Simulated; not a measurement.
# GdB2Rh3 with scf.initial_density.chi_scale changed

Level of theory: PBE, collinear spin, scalar-relativistic; plane waves to 420 eV (PAW set soft_2), k-mesh 9×9×10. These are the settings of the reference run.

Cell:

```cif
data_structure
_symmetry_space_group_name_H-M 'P 1'
_symmetry_Int_Tables_number 1
_cell_length_a 5.4218
_cell_length_b 5.4218
_cell_length_c 3.1505
_cell_angle_alpha 90.000
_cell_angle_beta 90.000
_cell_angle_gamma 120.000
_cell_volume 80.20
loop_
_atom_site_label
_atom_site_type_symbol
_atom_site_fract_x
_atom_site_fract_y
_atom_site_fract_z
_atom_site_occupancy
Gd1 Gd 0.00000 0.00000 0.00000 1
B1 B 0.33333 0.66667 0.00000 1
B2 B 0.66667 0.33333 0.00000 1
Rh1 Rh 0.50000 0.00000 0.50000 1
Rh2 Rh 0.50000 0.50000 0.50000 1
Rh3 Rh 0.00000 0.50000 0.50000 1
```

The reference run of this cell is solved again as a single point with these keys changed:

| key | reference run | changed run |
| --- | --- | --- |
| scf.initial_density.chi_scale | not typed | 0.1 |

Q: Does this change matter?

A: 

```
                                    quantity  reference run  changed run
energy, changed less reference (meV an atom)              0          0.0
                              pressure (GPa)            0.0          0.0
                        largest force (eV/Å)           0.00         0.00
                        gap on the mesh (eV)           0.00         0.00
                     moment of the cell (μB)           7.02         7.02
```

The results hardly move, so this setting matters little here, or the typed value is the one that the program takes anyway. It took 17 iterations.

Caveats: the reference run: Gd without a U keeps its half-filled shell, but its 4f levels lie too near the Fermi level; the reference run: open f or d shells may hold a state above the lowest; a single point, atoms not relaxed again.

Cost: of two timed runs behind this (inputs of 6 atoms), the shorter needed 13 s of wall time and the longer 47 s, on 8 threads of Arm Neoverse N1. Among them: PBE cell relaxation, 47 s. Launch command: `dft run input.yaml --threads 8 --pin off --max-ram 14336MiB --backend cpu --events-out ev --progress --plain --runs-dir out`. The hosts were shared, and the program was a development build.
